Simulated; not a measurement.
## HgPd: strain energy, fitted

HgPd, P4/mmm, a = 3.070 Å, c = 3.817 Å. The structure is a COD entry; whether it is the stable form wasn't checked. The program: PBE, PAW, 420 eV, Γ-centred 14×14×12 mesh on 2 atoms, Gaussian smearing 0.10 eV; no spin polarisation. Series: uniaxial strain along c, with a, b and atoms relaxed; x is the strain in per cent. y is the free energy over the unstrained cell, V0 = 17.992 Å³/atom.

| x (%) | y (meV/atom) |
| --- | --- |
| -4.5 | 3.24 |
| -3.0 | 1.94 |
| -1.5 | 0.67 |
| 0.0 | 0.00 |
| 1.5 | 0.74 |
| 3.0 | 3.16 |
| 4.5 | ? |

**Question.** Fit y = c2 x² + c3 x³ to the other rows, turn c2 into a modulus, and predict the missing energy.

**Answer.** Least squares on the rows shown. y = 0.2787 x² + 0.02577 x³. In eV per unit strain² c2 is 2.787; this is Young's modulus along the axis (E = ½ Y V0 ε²): 2 × 2.787 × 160.2 / (17.992) = 50 GPa. With a term in x⁴ added, the coefficient of x² becomes 0.3048, 9 % more, which shows how far this figure hangs on the form. At x = 4.5 the fit asked for gives 7.99 meV/atom. The run gave 7.36 meV/atom, so the fit is 0.63 meV/atom too high, 8.6 % of the span of the series, against an rms of 0.09 meV/atom on the fitted rows. The row lies outside the fitted range. With a term in x⁴ added, a fit to the same known rows predicts 7.27 meV/atom, so most of the miss is curvature that the known rows already hold.

Spin–orbit coupling is left out, which can shift energies with elements as heavy as these.

Wall times with 2 atoms in the input, where recorded: PBE single point, 10 s; PBE cell relaxation (6 runs), 50 to 63 s each. They ran on one thread (processor not recorded). Launch command: `dft run input.yaml --threads 1 --pin off --max-ram 1331MiB --backend cpu --events-out ev --progress --plain --runs-dir out`. The times give a sense of scale, and aren't a controlled comparison. The program was a development build.
